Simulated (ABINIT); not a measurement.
BiSb:

```
Bi Sb
1.0
     2.22630    1.28535    3.97515
    -2.22630    1.28535    3.97515
     0.00000   -2.57070    3.97515
Bi Sb
1 1
Direct
  0.23197 0.23197 0.23197
  0.76803 0.76803 0.76803
```

The cell comes from a database or a generator and needn't be the stable form of this composition.

| Property | Result |
| --- | --- |
| Program | ABINIT 10.8.3 (patched build) |
| Task | single point |
| Functional | PBE |
| Potentials or basis | JTH PAW PBE v2.0 |
| Cutoff | 599 eV |
| k mesh | 7 × 7 × 7 |
| Occupations | fermi-dirac, width 0.05 eV |
| Spin | no spin polarisation |

On this cell: pressure 0.8 GPa; largest force 0.139 eV/Å; band gap on the k mesh 0.29 eV, indirect (least direct gap 0.69 eV).

The same run follows on a disturbed copy (atoms moved at random, drawn with an rms of 0.05 Å):

```xyz
2
Lattice="2.2263 1.2854 3.9751 -2.2263 1.2854 3.9751 0.0000 -2.5707 3.9751" Properties=species:S:1:pos:R:3 pbc="T T T"
Bi   -0.0057    0.0268    2.7334
Sb    0.0131    0.0092    9.1317
```

**Question.** What changes?

**Answer.** The energy moves by +0.9 meV/atom; pressure 0.8 GPa; largest force 0.186 eV/Å; band gap on the k mesh 0.28 eV, indirect (least direct gap 0.69 eV).

Forces on the atoms (eV/Å):
```
Bi   0.057 -0.051  0.170
Sb  -0.057  0.051 -0.170
```

Stress tensor (GPa, compression positive):
```
 1.14 -0.14  0.27
-0.14  0.89 -0.25
 0.27 -0.25  0.47
```

Caveats: spin-orbit coupling is left out, which as a rule narrows the gap of such compounds by several tenths of an eV; an odd mesh through Γ misses points on the zone boundary, where band edges often lie.

Timing: of two timed runs behind this (PBE single point; inputs of 2 atoms), the shorter took 86 s of wall time and the longer 5.3 min, on one thread of Arm Neoverse V1. Launch command: `abinit run.abi > log 2>&1`. The hosts were shared with other jobs.
